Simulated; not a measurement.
## Cs and its substituted relatives

These are results of an electronic-structure code, DFT PBE, scalar-relativistic, plane waves, PAW, not measurements. Settings: 420 eV cutoff, 9×9×4 k-mesh, Gaussian smearing of 0.10 eV, no spin polarisation.

The relaxed crystal:

```
Cs
1.0
     5.45734    0.00000    0.00000
    -2.72867    4.72620    0.00000
     0.00000    0.00000   18.07358
Cs
4
Direct
  0.00000 0.00000 0.00000
  0.33333 0.66667 0.25000
  0.00000 0.00000 0.50000
  0.66667 0.33333 0.75000
```

Each substitution replaces an element on all its sites; cell and atoms are then relaxed within the symmetry of the start. The crystals needn't be the stable forms of their compositions. Lengths are those of the primitive cell. Mesh and smearing follow each crystal's size and gap, and all runs are without spin polarisation.

Energies of formation count from the elements' standard states in the same functional (gases as molecules, bromine and mercury as crystals, carbon as graphite, phosphorus as black phosphorus), at zero temperature and without zero-point motion.

Spin-orbit coupling is left out, which matters for the bands and energies of heavy elements.

```tsv
formula	V (Å³/atom)	a (Å)	b (Å)	c (Å)	gap (eV)	space group	ΔH_f (eV/atom)
Cs	116.54	5.457	5.457	18.074	metal	P6_3/mmc (194)	-0.002
```

(1) One substitution gave 93.13 Å³/atom, a metal and a formation energy of -0.002 eV/atom. Which?
A. Cs→K
B. Cs→Rb
C. Cs→Li
D. Cs→Ba

Results:

(1) B. Rb.

Run times: 10 of the runs behind this took 3.3 to 95 s of wall time each (median 5.8 s), on one thread of Arm Neoverse V2 (where recorded). Launch command of the longest: `dft run input.yaml --threads 1 --pin off --max-ram 2560MiB --backend cpu --events-out ev --progress --plain --runs-dir out`. Some hosts were shared, and the program was a development build.
